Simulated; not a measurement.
## Two-dimensional strain map in SrGaGeH

All numbers below come from DFT PBEsol, scalar-relativistic, plane waves, PAW. Settings: plane waves to 420 eV, k-mesh 9×9×8 (Γ-centred), Gaussian smearing 0.05 eV. No spin polarisation. Energies are free energies at this smearing, counted from the undisturbed cell; pressure is positive in compression.

The undisturbed cell (as given, not relaxed at this level; it stands at -1.3 GPa, and it needn't be the usual structure):

```xyz
4
Lattice="4.2221 0.0000 0.0000 -2.1111 3.6564 0.0000 0.0000 0.0000 4.9691" Properties=species:S:1:pos:R:3 pbc="T T T"
Sr    2.1111    3.6564    0.0000
Ga    2.1111    1.2188    2.7752
Ge    0.0000    2.4376    2.1874
H     2.1111    1.2188    4.5000
```

The cell is strained by p along both x and y and by q along z, fractional coordinates fixed. Points are written (p, q).

Energy above the undisturbed cell in meV/atom (a dash: not computed):

| p \ q | -0.080 | -0.040 | 0.000 | 0.040 | 0.080 |
| --- | --- | --- | --- | --- | --- |
| -0.080 | 205.3 | 155.6 | 131.1 | 126.1 | 135.8 |
| 0.000 | 26.7 | – | 0.0 | – | 36.9 |
| 0.080 | 120.3 | – | 121.0 | – | 174.7 |

Pressure in GPa:

| p \ q | -0.080 | -0.040 | 0.000 | 0.040 | 0.080 |
| --- | --- | --- | --- | --- | --- |
| -0.080 | 21.4 | 17.1 | 13.6 | 10.9 | 8.7 |
| 0.000 | 2.9 | – | -1.3 | – | -3.6 |
| 0.080 | -4.9 | – | -7.2 | – | -8.2 |

Gap on the k-mesh in eV:

```
 p \ q  -0.080  -0.040  0.000  0.040  0.080
-0.080    0.45    0.39   0.24   0.00   0.00
 0.000    0.37       –   0.42      –   0.38
 0.080    0.07       –   0.08      –   0.06
```

Where the gap reads zero the k-mesh, chosen for the insulator, is on the coarse side.

Cost: 11 of the runs behind this (PBEsol single point; inputs of 4 atoms) needed 12 to 21 s of wall time each (median 14 s), on one thread (processor not recorded). The program was a development build.
